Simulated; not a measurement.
# How much do the gradients of BaAlF5 depend on the method?

Cell: a Materials Project structure (computed, not necessarily an observed phase), atoms as given.

Space group P2_12_12_1 (No. 19); a = 4.8748, b = 5.6262, c = 13.7283 Å.

```csv
site,Wyckoff,site symmetry,x,y,z
Ba,4a,1,0.7755,0.3411,0.3420
Al,4a,1,0.1818,0.8505,0.4162
F9,4a,1,0.9766,0.6567,0.4992
F13,4a,1,0.8940,0.8503,0.3327
F17,4a,1,0.9465,0.6002,0.0194
F21,4a,1,0.6492,0.5484,0.1670
F25,4a,1,0.1994,0.4051,0.8517
```

One atom of each set is listed.

First run. Method: Kohn–Sham DFT, PBE, plane waves and PAW, scalar-relativistic, 420 eV cutoff, Γ-centred 5×4×2 k-points, Fermi–Dirac smearing 0.02 eV.

| site | V_zz (10²¹ V/m²) | η |
| --- | --- | --- |
| Ba | -3.77 | 0.68 |
| Al | -1.48 | 0.12 |
| F9 | 10.09 | 0.13 |
| F13 | 4.57 | 0.50 |
| F17 | 5.82 | 0.80 |
| F21 | 5.88 | 0.35 |
| F25 | 6.01 | 0.21 |

Second run. The same atoms and settings, except that the functional is r2SCAN and the cutoff is 500 eV.

Question: Given the first result, estimate the second.

Answer: 

```csv
site,V_zz,η,change of V_zz
Ba,-3.99,0.70,-0.22
Al,-1.45,0.11,+0.03
F9,10.00,0.12,-0.09
F13,4.63,0.46,+0.06
F17,5.85,0.71,+0.03
F21,5.84,0.30,-0.04
F25,5.95,0.20,-0.06
```

The largest change of V_zz is on Ba, from -3.77 to -3.99. In per cent, |V_zz| changes by +6 on Ba, -2 on Al, -1 to +1 on F (all sites that start above 0.5).

Without spin–orbit coupling (the program notes it for Ba) the gradients can shift by some per cent, and by up to a factor of two, as the program warns.
For the first run: The largest force is 0.3 eV/Å, so the atoms aren't at the calculated equilibrium and relaxing them would move these values.
For the second run: With these PAW files V_zz is typically within 2 to 3 % of all-electron values, but misses above 10 % occur on Al.

Of two timed runs behind this (inputs of 28 atoms), the shorter needed 66 s of wall time and the longer 1.8 min, on one thread of Intel Xeon 6975P-C (Granite Rapids). Launch command: `dft run input.yaml --threads 1 --pin off --max-ram 2560MiB --backend cpu --events-out ev --progress --plain --runs-dir out`. The hosts were shared, and the program was a development build.
